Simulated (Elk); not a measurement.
## Mo: equation of state with PBEsol

The system is Mo.

```
CELL_PARAMETERS angstrom
-1.58381 1.58381 1.58381
1.58381 -1.58381 1.58381
1.58381 1.58381 -1.58381
ATOMIC_POSITIONS crystal
Mo 0.00000 0.00000 0.00000
```

| Item | Value |
| --- | --- |
| Program | Elk 11.2.3 (patched build) |
| Task | equation of state |
| Functional | PBEsol |
| Potentials or basis | APW+lo converged |
| rgkmax | 10 |
| k mesh | 12 × 12 × 12 |
| Occupations | fermi-dirac, width 0.05 eV |
| Spin | no spin polarisation |
| Muffin-tin radii | Mo 2.43 bohr |
| gmaxvr | 20 |
| lmaxapw | 10 |
| lmaxo | 8 |
| nrmtscf | 1.5 |
| nxlo | 2 |
| lorbcnd | yes |
| nempty | 8 |
| epspot | 1e-06 |
| epsengy | 1e-05 |
| maxscl | 120 |
| tforce | yes |

```json
{
  "Equilibrium volume": "15.32 Å³/atom",
  "Bulk modulus": "284 GPa",
  "Pressure derivative of the bulk modulus": "4.3"
}
```

Energy against volume, from the lowest point:
| volume (Å³/atom) | energy (meV/atom) |
| --- | --- |
| 14.938 | 8.64 |
| 15.256 | 0.00 |
| 15.574 | 3.30 |
| 15.892 | 17.31 |
| 16.209 | 40.92 |
| 16.527 | 73.08 |
| 16.845 | 112.95 |

All runs of the series together: 2.1 min on 2 threads of Arm Neoverse V1, with other jobs on the host.
